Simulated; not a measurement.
# Ti3In under changes of volume

One of the cells (18.315 Å³/atom); the others are scaled copies at fixed shape and fractional positions:

```
CELL_PARAMETERS angstrom
0.00000 3.32106 3.32106
3.32106 0.00000 3.32106
3.32106 3.32106 0.00000
ATOMIC_POSITIONS crystal
In 0.50000 0.50000 0.50000
Ti 0.25000 0.25000 0.25000
Ti 0.00000 0.00000 0.00000
Ti 0.75000 0.75000 0.75000
```

The cell comes from a database or a generator and needn't be the stable form of this composition.

```yaml
Program: an electronic-structure code
Functional: r2SCAN
Potentials_or_basis: built-in PAW
Cutoff: "500 eV (not typed: the program's choice for these potentials)"
k_mesh: 7 × 7 × 7
Occupations: fermi-dirac, width 0.05 eV
Spin: no spin polarisation
```

```tsv
volume (Å³/atom)	energy over the lowest point (meV/atom)	pressure (GPa)
17.216	?	?
17.582	2.48	2.4
17.948	0.00	-0.1
18.315	2.84	-2.3
18.681	10.47	-4.3
19.047	22.44	-6.1
19.414	38.33	-7.7
```

Q: What does the run at 17.216 Å³/atom give?

A: Energy over the lowest point 10.83 meV/atom; pressure 5.1 GPa.

Worked out: A Birch-Murnaghan fit of order 3 (a polynomial in V^(-2/3)) to the other rows has its minimum at 17.93 Å³/atom with B0 = V·E''(V) = 114 GPa and B' = 4.1. It gives 10.87 meV/atom at 17.216 Å³/atom, against the run's 10.83, and -dE/dV = 5.1 GPa, against 5.1.

Energies are extrapolated to zero smearing.

Caveats: the PAW data sets come from PBE, with cores solved anew for the run's functional, which leaves a small shift of forces and pressure.

Run times: 7 timed runs behind this (r2SCAN single point; inputs of 4 atoms) took 4.5 to 5.8 s of wall time each (median 4.7 s), on 2 threads of Arm Neoverse V2. Launch command: `dft run input.yaml --threads 2 --pin off --max-ram 5632MiB --backend cpu --events-out ev --progress --plain --runs-dir out`. The hosts were shared with other jobs. The program was a development build.
